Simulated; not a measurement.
## Ba2NCl, one cell by several methods

```xyz
4
Lattice="2.0661 1.1929 7.6479 -2.0661 1.1929 7.6479 0.0000 -2.3858 7.6479" Properties=species:S:1:pos:R:3 pbc="T T T"
Ba    0.0000    0.0000    5.3105
Ba    0.0000    0.0000   17.6333
N     0.0000    0.0000   11.4719
Cl    0.0000    0.0000    0.0000
```

Atoms are numbered in the order listed.

The cell is the one relaxed in the Materials Project (mp-1018099), not relaxed further here; entries there can be hypothetical.

Spin–orbit coupling is left out, though it moves levels of the heavy atoms by tenths of an eV or more.

Levels of theory: DFT, PBEsol, PAW with the program's default frozen-core files, scalar-relativistic; DFT, PBEsol, all-electron PAW with datasets made for the crystal, scalar-relativistic; DFT, PBEsol, all-electron LAPW, scalar-relativistic.

For PAW: a Γ-centred 8×8×8 k mesh, Fermi–Dirac smearing of 0.03 eV, cutoff 420 eV, no spin polarisation; the PAW files were made with PBE, and the program remakes their frozen cores for this functional. The crystal-made all-electron datasets (AE datasets) take a cutoff of 280 eV at this cell. LAPW targets a basis error of 1 meV/atom. The runs share mesh, smearing and spin set-up. Plane-wave (PAW) pressures include the program's estimate of the Pulay term.

Stress and pressure are positive in compression.

Levels count from the top of the valence band.

```
                       quantity     PAW  AE datasets    LAPW
                 pressure (GPa)   -2.41        -2.41   -2.41
                stress xx (GPa)   -2.39        -2.38   -2.38
                stress zz (GPa)   -2.47        -2.46   -2.46
         force on Ba1, z (eV/Å)  -0.183       -0.182  -0.182
                  band gap (eV)   1.020        1.020   1.020
highest filled level at H2 (eV)  -0.154       -0.154  -0.154
  lowest empty level at H2 (eV)   2.744        2.744   2.744
highest filled level at S0 (eV)  -0.150       -0.150  -0.150
  lowest empty level at S0 (eV)   2.711        2.711   2.712
 highest filled level at L (eV)  -0.109       -0.108  -0.108
   lowest empty level at L (eV)   1.584        1.584   1.584
```

PAW's pressure differs from the LAPW value by about 0.01 GPa or less. Datasets made for the crystal and LAPW share parts of one code, so their agreement isn't an independent check.

Cost: 3 timed runs behind this (inputs of 4 atoms) took 29 to 73 s of wall time each, on one thread of Intel Xeon Platinum 8488C (Sapphire Rapids). Launch command: `dft run input.yaml --threads 1 --pin off --max-ram 4096MiB --backend cpu --events-out ev --progress --plain --runs-dir out`. The hosts were shared, so the times are rough. The program was a development build.
